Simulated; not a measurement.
# ScAs: a single-point run

The task is a single-point run on ScAs. The structure is shown as the input types it.

Program: an electronic-structure code. Level of theory: density functional or hybrid calculation with the settings of its input, plane waves (as first typed). These are calculated values, not measurements.

6 further runs of the same task are left out: 1 for a known fault of the program, 5 that didn't finish.

**1. The structure to begin with**

The structure is cubic, space group Fm-3m (No. 225). The conventional cell has a = 5.474 Å, b = 5.474 Å, c = 5.474 Å, α = 90.00°, β = 90.00°, γ = 90.00°. Sc (site symmetry m-3m) has 6 As at 2.74 Å as nearest neighbours. As (site symmetry m-3m) has 6 Sc at 2.74 Å as nearest neighbours.

Coordinates:

```cif
data_structure
_symmetry_space_group_name_H-M 'Fm-3m'
_symmetry_Int_Tables_number 225
_cell_length_a 5.4742
_cell_length_b 5.4742
_cell_length_c 5.4742
_cell_angle_alpha 90.000
_cell_angle_beta 90.000
_cell_angle_gamma 90.000
_cell_volume 164.05
loop_
_atom_site_label
_atom_site_type_symbol
_atom_site_symmetry_multiplicity
_atom_site_Wyckoff_symbol
_atom_site_fract_x
_atom_site_fract_y
_atom_site_fract_z
_atom_site_occupancy
Sc1 Sc 4 a 0.00000 0.00000 0.00000 1
As1 As 4 b 0.50000 0.00000 0.00000 1
```

**2. The run**

Contents of input.yaml:

```yaml
crystal:
  lattice:
    - [0.0, 2.7371058952, 2.7371058952]
    - [2.7371058952, 0.0, 2.7371058952]
    - [2.7371058952, 2.7371058952, 0.0]
  atoms:
    - { symbol: Sc, position: [0.0, 0.0, 0.0] }
    - { symbol: As, position: [0.5, 0.5, 0.5] }
kpoints:
  mp_grid: { grid: [6, 6, 6] }
hamiltonian:
  xc: r2scan
scf:
  occupations: { method: gaussian, width: 1.5 }
  n_extra_bands: 4
output:
  forces: true
  stress: true
  eigenvalues: true
```

The run is started by

```
> dft run input.yaml --threads 4 --pin off --max-ram 3686MiB --backend cpu --events-out ev --progress --plain --runs-dir out
```

**Question.** How will this run end, and is anything wrong with its input?

This run ends as converged. Convergence says nothing about whether the input makes sense.

In the input, scf.occupations.method is gaussian; scf.occupations.width is 1.5. Occupations are smeared over electronvolts, wider than many features of the bands.

The test: set scf.occupations.method to fermi_dirac and scf.occupations.width to 0.02.

Of two timed runs behind this (inputs of 2 atoms), the shorter took 1.4 s of wall time and the longer 1.7 s, on 4 threads (processor not recorded). Of these: r2SCAN single point, 1.7 s. The program was a development build.
